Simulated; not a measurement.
Sb: equation of state with r2SCAN

Crystal: Sb.

```
CELL_PARAMETERS angstrom
4.52770 0.00000 0.00000
0.00000 4.42110 0.00000
-1.32052 0.00000 6.36435
ATOMIC_POSITIONS crystal
Sb 0.33993 0.25000 0.68367
Sb 0.93664 0.75000 0.76276
Sb 0.06336 0.25000 0.23724
Sb 0.66007 0.75000 0.31633
```

This isn't the form of Sb at room conditions, which is rhombohedral.

```
Program             : unnamed code
Task                : equation of state
Functional          : r2SCAN
Potentials or basis : all-electron LAPW, scalar-relativistic
Basis error allowed : 0.002 eV/atom
k mesh              : 6 × 6 × 4
Occupations         : fermi-dirac, width 0.05 eV
Spin                : no spin polarisation
```

```
Equilibrium volume                        : 31.42 Å³/atom
Bulk modulus at fixed shape and positions : 52 GPa
Pressure derivative of the bulk modulus   : 4.6
```

Energy against volume, from the lowest point:
| volume (Å³/atom) | energy (meV/atom) |
| --- | --- |
| 29.938 | 12.31 |
| 30.575 | 3.69 |
| 31.212 | 0.00 |
| 31.849 | 0.71 |
| 32.486 | 5.33 |
| 33.123 | 13.46 |
| 33.760 | 24.73 |

All runs of the series together: 4.7 min on 2 threads of Arm Neoverse V1, on a shared host.

Caveat: the cell was scaled at fixed shape and fractional positions, which overstates the stiffness of a crystal with free parameters, most of all of layers and chains. Spin-orbit coupling is left out, which matters for the levels of Sb.
